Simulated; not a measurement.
RbOH (Cmc2_1) from a database structure, relaxed with r2SCAN, was run in a plane-wave code under altered settings. All numbers are computed, without spin polarisation but where a row says otherwise.

```yaml
crystal:
  lattice:
    - [4.11925, 0.00000, -0.01518]
    - [0.00000, 4.21986, 0.00000]
    - [-2.03722, 0.00000, 5.42615]
  atoms:
    - { symbol: Rb, position: [0.13808, 0.76295, 0.27602] }
    - { symbol: Rb, position: [0.86192, 0.26295, 0.72398] }
    - { symbol: H, position: [0.46569, 0.89539, 0.93143] }
    - { symbol: H, position: [0.53431, 0.39539, 0.06857] }
    - { symbol: O, position: [0.39939, 0.73969, 0.79928] }
    - { symbol: O, position: [0.60061, 0.23969, 0.20072] }
```

The base run's other keys:
```yaml
kpoints:
  mp_grid: { grid: [4, 4, 4] }
hamiltonian:
  xc: pbesol
scf:
  occupations: { method: fixed }
  n_extra_bands: 5
```

It takes 7 iterations with 1831 plane waves at 420 eV and 30 k points, and leaves a mean stress of -0.01 GPa. The gap over this mesh is 3.566 eV. It ran on 4 threads of Intel(R) Xeon(R) Platinum 8488C (Sapphire Rapids), on a shared host.

Outcomes, with energy and stress as changes against the base:
```
                                 setting            outcome  ΔF (meV/atom)  Δ mean stress (GPa)  gap on the mesh (eV)  iterations  wall time
scf.occupations: methfessel_paxton 0.001          converged            0.0                 0.00                 3.566           7      1.6 s
      scf.occupations: fermi_dirac 0.001          converged            0.0                 0.00                 3.566           7      1.5 s
                      basis.ecutwfc: 300  converged, warned           +165                +0.13                 3.559           7      1.2 s
         kpoints.mp_grid.grid: [3, 3, 3]          converged           +0.3                 0.00                 3.565           7     0.84 s
           scf.occupations: gaussian 0.5          converged            0.0                 0.00                 3.566           7      1.5 s
             scf.occupations: cold 0.001          converged            0.0                 0.00                 3.566           7      1.9 s
                   scf.n_extra_bands: 24          converged            0.0                 0.00                 3.566           7      2.3 s
                          accuracy: high          converged            0.0                 0.00                 3.566           9        2 s
                      scf.mixing.ndim: 1          converged            0.0                 0.00                 3.566          17      2.7 s
              scf.occupations: cold 0.05          converged            0.0                 0.00                 3.566           7      1.5 s
magnetization.initial_magnetization: 2.0            refused              –                    –                     –           –     0.11 s
  scf.occupations: methfessel_paxton 1.5          converged           +5.3                -0.23                 3.544           7      1.4 s
```
A dash marks a value that wasn't obtained or can't be compared. Stress is positive in compression. The base took 1.6 s.

- basis.ecutwfc: 300. 1121 plane waves in place of 1831. The free energy moves by +165 meV an atom, the mean stress by +0.13 GPa and the gap on the mesh by -0.007 eV (to 3.559). The basis is too small: these are errors of the cutoff. Warned: cutoff below recommended.
- magnetization.initial_magnetization: 2.0. The program doesn't start. Error: inconsistent input (scf.occupations.method, magnetization): a σ = 0 step fill (method: fixed, or a smearing width below the step floor) with no hard lock on the total moment puts the same N_el/2 bands in each spin channel, which gives a total moment of zero, but the starting moments sum to +2.0000 μB […]
- scf.occupations: methfessel_paxton 1.5. The free energy moves by +5.3 meV an atom, the mean stress by -0.23 GPa and the gap on the mesh by -0.022 eV (to 3.544). The term −TS is +39 meV an atom, of a sign that arises since this scheme's broadening is partly negative. A width of 1.5 eV moves electrons across a gap of 3.57 eV: this is no longer the ground state.

Within 1 meV an atom, 0.1 GPa and 0.005 eV of the base stay: scf.occupations: methfessel_paxton 0.001; scf.occupations: fermi_dirac 0.001; kpoints.mp_grid.grid: [3, 3, 3]; scf.occupations: gaussian 0.5; scf.occupations: cold 0.001; scf.n_extra_bands: 24; accuracy: high; scf.mixing.ndim: 1; scf.occupations: cold 0.05.
